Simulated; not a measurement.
Al₂O₃, one structure, two calculations

Cell: a Materials Project structure (computed, not necessarily an observed phase), atoms as given.

```cif
data_Al2O3
_symmetry_space_group_name_H-M 'P2_1/c'
_symmetry_Int_Tables_number 14
_cell_length_a 3.1570
_cell_length_b 12.0167
_cell_length_c 5.2025
_cell_angle_alpha 90.000
_cell_angle_beta 105.554
_cell_angle_gamma 90.000
loop_
_atom_site_label
_atom_site_type_symbol
_atom_site_symmetry_multiplicity
_atom_site_Wyckoff_symbol
_atom_site_fract_x
_atom_site_fract_y
_atom_site_fract_z
Al1 Al 4 e 0.5802 0.8342 0.1581
Al2 Al 4 e 0.8189 0.5668 0.1781
O9 O 4 e 0.0183 0.8738 0.0061
O10 O 4 e 0.5964 0.6944 0.0057
O11 O 4 e 0.6731 0.9921 0.3099
```

One atom of each set is listed.

First run. All values are calculated (DFT, PBE, plane waves and PAW, scalar-relativistic, 420 eV cutoff, Γ-centred 8×2×5 k-points, Fermi–Dirac smearing 0.02 eV), not measured.

```tsv
site	V_zz (10²¹ V/m²)	η
Al1	-1.83	0.09
Al2	1.68	0.56
O9	-7.34	0.19
O10	-4.64	0.32
O11	-3.31	0.15
```

Second run. The same atoms and settings, except that the functional is r2SCAN and the cutoff is 500 eV.

Problem. Given the first result, estimate the second.

Solution. 

```json
{"site": "Al1", "V_zz": "-1.80", "η": "0.11", "change of V_zz": "+0.03"}
{"site": "Al2", "V_zz": "1.63", "η": "0.58", "change of V_zz": "-0.05"}
{"site": "O9", "V_zz": "-7.44", "η": "0.18", "change of V_zz": "-0.10"}
{"site": "O10", "V_zz": "-4.58", "η": "0.32", "change of V_zz": "+0.06"}
{"site": "O11", "V_zz": "-3.36", "η": "0.17", "change of V_zz": "-0.05"}
```

The largest change of V_zz is on O9, from -7.34 to -7.44. In per cent, |V_zz| changes by -3 to -2 on Al, -1 to +2 on O (all sites that start above 0.5).

For the first run: At this cell the PBE pressure is 7 GPa, so with PBE the cell would grow if it were relaxed. The entry's cell may itself be off.
For the second run: With these PAW files V_zz is typically within 2 to 3 % of all-electron values, but misses above 10 % occur on Al.

Time and hardware: of two timed runs behind this (inputs of 20 atoms), the shorter needed 44 s of wall time and the longer 92 s, on one thread of Arm Neoverse V2. Launch command: `dft run input.yaml --threads 1 --pin off --max-ram 2560MiB --backend cpu --events-out ev --progress --plain --runs-dir out`. The hosts were shared with other jobs. The program was a development build.
